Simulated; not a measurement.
Bicrystals of relaxed bulk Al (Fm-3m, 16.50 Å³/atom, gap on the mesh 0.00 eV): one grain is mirrored in the boundary plane and shifted (fractions of the plane's cell), where said the two species change places in it, close atoms are joined, tilt boundaries are opened by 0.15 Å, then atoms and the cell's height are relaxed. Energies are the mean of the cell's two boundaries over the bulk on a matched mesh; other shifts may lie lower.

Computed with DFT PBE, scalar-relativistic, plane waves, PAW.

Cutoff 420 eV, Gaussian smearing of 0.10 eV, energies at zero smearing, symmetry of each start kept, no spin polarisation.

```
                                          start atoms k mesh boundary energy (mJ/m²) excess width (Å) gap on the mesh (eV)
Σ9 (411), mirror between planes, shift [0, 0.5]     36  12×4×2                      488              0.30                     0
  Σ9 (411), mirror on a plane, shift [0.5, 0.5]     34  12×4×2                      456              0.21                     0
```

Small energy differences in metals hang on the k mesh (about 10 mJ/m² or 1 to 2 meV/atom on the mesh of the relaxation).

Cost: 2 runs of about 3.9 core-hours in all, on AMD EPYC (Zen 3) (shared hosts).